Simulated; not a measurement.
A run of the program is set up as follows.

File run.py:

```python
import json

import ase.io
import numpy as np

import dft as az

atoms = ase.io.read("AlAs.xyz")

calculation = (
    az.Crystal.from_ase(atoms)
    .calculation()
    .kpoints(6, 6, 6)
    .functional("rpbe", dispersion="d3bjatm")
    .pseudopotentials(kind="paw", source="jth")
    .scf(extra_bands=12)
    .occupations(method="fermi_dirac", width=0.15)
    .optics(energy_range=(0.0, 14.0), broadening_width=0.1, nscf_kmesh=(8, 8, 8))
    .band_table(publish=True)
)
outcome = calculation.run(threads=2, events_out="events.jsonl")

report = outcome.report
for line in open("events.jsonl"):
    event = json.loads(line)
    if event["event"] == "scf_iter":
        d = event["data"]
        print(f"SCF {d['iter']:3d}  HF = {d['harris_foulkes_ev']:.6f} eV  dr2 = {d['dr2_ev']:.2e} eV")
    elif event["event"] in ("relax_step", "md_step"):
        d = event["data"]
        print(f"{event['event']} {d['step']:3d}  E = {d['lagrangian_ev']:.6f} eV")
np.set_printoptions(precision=5, suppress=True, linewidth=110)
print("converged:", report["converged"], "after", report["n_iterations"], "iterations")
print(f"free energy {report['free_energy_ev']:.6f} eV, Fermi level {report['fermi_energy_ev']:.4f} eV")
for key in ("band_edges_ev", "magnetization_mub", "site_moments_mub", "site_moments_nc_mub", "forces_ev_ang",
                "stress_gpa", "kpoints_frac", "eigenvalues_ev"):
    if report.get(key) is not None:
        print(key, np.array(report[key]), sep="\n")
```

AlAs.xyz

```xyz
2
Lattice="0.0000000000 2.8304000000 2.8304000000 2.8304000000 0.0000000000 2.8304000000 2.8304000000 2.8304000000 0.0000000000" Properties=species:S:1:pos:R:3 pbc="T T T"
As     4.2583962384      4.2357077520      4.2456283040
Al     0.0455835920      0.0093516416     -0.0038748176
```

Potentials or basis: JTH PAW.

The run is started by

```sh
$ python run.py
```

What does it give for the band gap on the k mesh?

1.41 eV, indirect (least direct gap 2.08 eV).

Dielectric function (mean over the directions given):
```csv
energy (eV),real part,imaginary part
0.30,9.60,0.00
0.70,9.79,0.00
1.20,10.28,0.00
1.70,11.20,0.00
2.10,12.62,0.09
2.60,15.15,0.91
3.10,22.00,7.03
3.60,17.77,10.66
4.00,23.76,20.56
4.50,-10.57,24.43
5.00,-4.26,12.61
5.40,-2.87,14.83
5.90,-6.86,8.74
6.40,-5.79,6.39
6.90,-4.82,4.61
7.30,-4.29,3.77
7.80,-3.55,3.24
8.30,-3.32,2.43
8.80,-2.74,1.82
9.20,-2.52,1.73
9.70,-2.20,1.33
10.20,-1.94,1.04
10.60,-1.72,0.83
11.10,-1.39,0.62
11.60,-1.13,0.54
12.10,-0.93,0.43
12.50,-0.76,0.39
13.00,-0.59,0.33
13.50,-0.45,0.33
14.00,-0.34,0.31
```

Caveat: spectra need much finer meshes, so this one isn't converged; independent-particle spectra lack excitons. A k mesh can miss the band edges.

Time and hardware: the run behind this (2 atoms in its input) took 3.5 min on 2 threads of Arm Neoverse V1. The host was shared, and the program was a development build.
